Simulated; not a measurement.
# SrHgO2: distorted cells

Level of theory: DFT PBEsol, scalar-relativistic, plane waves, PAW.

Settings: cutoff 420 eV, Γ-centred mesh 9×9×9 on the computed 4-atom cell, Gaussian smearing of 0.02 eV; no spin polarisation.

Reference cell:

```
Sr Hg O
1.0
     1.92403    1.11084    6.37516
    -1.92403    1.11084    6.37516
     0.00000   -2.22167    6.37516
Sr Hg O
1 1 2
Direct
  0.50000 0.50000 0.50000
  0.00000 0.00000 0.00000
  0.10368 0.10368 0.10368
  0.89632 0.89632 0.89632
```

Each variant moves atoms of this cell by the vectors given, if any (Å), and then applies a symmetric strain (tensor components, Cartesian axes). The reference cell isn't relaxed at this level. Energies are per atom at zero smearing, counted from the lowest variant. Pressure is positive in compression.

1. strain (xx yy zz yz xz xy, %) -6.68 -6.68 2.32 0.00 0.00 0.00; moves: O3 (0.000, 0.000, -0.212); O4 (0.000, 0.000, 0.212)
2. strain (xx yy zz yz xz xy, %) 7.78 3.32 -3.45 -1.47 2.54 -3.86; moves: Sr1 (-0.016, -0.028, 0.000); Hg2 (-0.098, -0.169, 0.000); O3 (-0.022, 0.144, -0.064); O4 (0.136, 0.053, 0.064)
3. strain (xx yy zz yz xz xy, %) 2.74 2.74 1.24 0.00 0.00 0.00; moves: O3 (0.000, 0.000, 0.042); O4 (0.000, 0.000, -0.042)

(1) Order the variants by energy, lowest first.

(2) Order them by pressure, highest first.

Spin–orbit coupling is left out, which can shift energies with elements as heavy as these.

## Answers

(1) 3 (0.0 meV/atom), 2 (121.8 meV/atom), 1 (160.4 meV/atom).

(2) 1 (11.69 GPa), 2 (1.84 GPa), 3 (-6.39 GPa).

Cost: 3 timed runs behind this (PBEsol single point; inputs of 4 atoms) took 8.7 s to 2.2 min of wall time each, on one thread (processor not recorded). Launch command: `dft run input.yaml --threads 1 --pin off --max-ram 1331MiB --backend cpu --events-out ev --progress --plain --runs-dir out`. The program was a development build.
